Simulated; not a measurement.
Crystal: SrMn2P2.

```
Sr Mn P
1.0
     3.85173    0.00000    0.00000
    -1.92586    3.33569    0.00000
     0.00000    0.00000    7.12575
Sr Mn P
1 2 2
Direct
  0.00000 0.00000 0.00000
  0.33333 0.66667 0.61223
  0.66667 0.33333 0.38777
  0.33333 0.66667 0.29406
  0.66667 0.33333 0.70594
```

The cell is a database's computed one.

- Program: an electronic-structure code
- Task: relaxation of cell and atoms
- Functional: BLYP
- Potentials or basis: built-in PAW
- Cutoff: 420 eV (not typed: the program's choice for these potentials)
- k mesh: 8 × 8 × 4
- Occupations: fermi-dirac, width 0.05 eV
- Spin: collinear spin, ferromagnetic start
- Starting moments: [0.0, 4.0, 4.0, 0.0, 0.0] μB

At the start: volume 18.31 Å³/atom.

Problem. How do energy, volume and symmetry change on relaxing?

Solution. It ends after 5 steps and the volume is 19.34 Å³/atom (+5.6 %); space group P-3m1 (No. 164, to 0.05 Å); moment 4.60 μB per cell.

Step by step:
| step | energy change (eV) | largest force (eV/Å) | volume (Å³) |
| --- | --- | --- | --- |
| 1 | 0.0000 | 0.1920 | 91.55 |
| 2 | -0.0409 | 0.3521 | 95.51 |
| 3 | -0.0635 | 0.0545 | 96.41 |
| 4 | -0.0641 | 0.0016 | 96.69 |
| 5 | -0.0652 | 0.0016 | 96.69 |

Final structure:
```
CELL_PARAMETERS angstrom
3.93957 0.00000 0.00000
-1.96978 3.41176 0.00000
0.00000 0.00000 7.19372
ATOMIC_POSITIONS crystal
Sr 0.00000 0.00000 0.00000
Mn 0.33333 0.66667 0.61293
Mn 0.66667 0.33333 0.38707
P 0.33333 0.66667 0.29326
P 0.66667 0.33333 0.70674
```

Caveat: the plane-wave basis is chosen anew once the cell has moved, so the energies of steps on either side of that aren't comparable; only a ferromagnetic start was run, and an antiferromagnetic order may lie lower in energy; the PAW data sets come from PBE, with cores solved anew for the run's functional, which leaves a small shift of forces and pressure.

Cost: the BLYP cell relaxation behind this (5 atoms in its input) took 47 s of wall time on 2 threads of Intel Xeon Platinum 8259CL (Skylake/Cascade Lake), with a peak memory of 0.6 GiB. Launch command: `dft run input.yaml --threads 2 --pin off --max-ram 5632MiB --backend cpu --events-out ev --progress --plain --runs-dir out`. The host was shared with other jobs. The program was a development build.
